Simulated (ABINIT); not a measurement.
Wanted: the native input for an ABINIT 10.8.3 (patched build) run.

```yaml
Task: single point
Functional: PBE
Potentials_or_basis: JTH PAW PBE v2.0
Cutoff: 544 eV
k_mesh: 8 × 8 × 8
Occupations: fermi-dirac, width 0.05 eV
Spin: collinear spin, ferromagnetic start
Starting_moments: "[4.0, 0.0] μB"
Fine-grid_cutoff: 1088.46 eV
Exchange_and_correlation_inside_the_PAW_spheres: full angular mesh (pawxcdev 0, this build's default; the released program takes 1)
```

HoTe:

```xyz
2
Lattice="0.0000 3.0450 3.0450 3.0450 0.0000 3.0450 3.0450 3.0450 0.0000" Properties=species:S:1:pos:R:3 pbc="T T T"
Ho    0.0000    0.0000    0.0000
Te    3.0450    3.0450    3.0450
```

These files were run (other wordings do the same):

run.abi

```
pp_dirpath "./"
pseudos "Ho.GGA_PBE-JTH.xml, Te.GGA_PBE-JTH.xml"

acell 3*1.0
rprim
     0.0000000000     5.7542160495     5.7542160495
     5.7542160495     0.0000000000     5.7542160495
     5.7542160495     5.7542160495     0.0000000000
ntypat 2
znucl 67 52
natom 2
typat 1 2
xcart
     0.0000000000     0.0000000000     0.0000000000
     3.0450000000     3.0450000000     3.0450000000 Angstrom

ecut 20.0
pawecutdg 40.0

kptopt 1
ngkpt 8 8 8
nshiftk 1
shiftk 0.0 0.0 0.0

ixc 11

nband 22
occopt 3
tsmear 0.00183747

nsppol 2
spinat
     0.0000000000     0.0000000000     4.0000000000
     0.0000000000     0.0000000000     0.0000000000

nstep 100
tolvrs 1.0e-9

iomode 3
prtwf 0
prtden 0
prteig 0
prtebands 0
enunit 1
```

Potentials or basis: JTH PAW PBE v2.0.

Run with:

```console
$ abinit run.abi > log 2>&1
```

Results of the run:

```yaml
Pressure: 5.2 GPa
Band_gap_on_the_k_mesh: none (metal or under the smearing width)
Net_moment: 3.39 μB per cell
Site_moments: Ho +3.45; Te -0.01 μB
Valence_electrons_inside_the_program's_atomic_spheres: Ho 18.72; Te 3.24
```

Caveat: the magnetic or orbital state may not be the lowest; spin-orbit coupling is left out, which moves the levels of the heavy elements; without U or exact exchange the f levels are misplaced, which can close gaps and shift moments and volumes.

It took 5 min on 1 thread of Arm Neoverse V1 (shared host), peak memory 0.21 GiB.
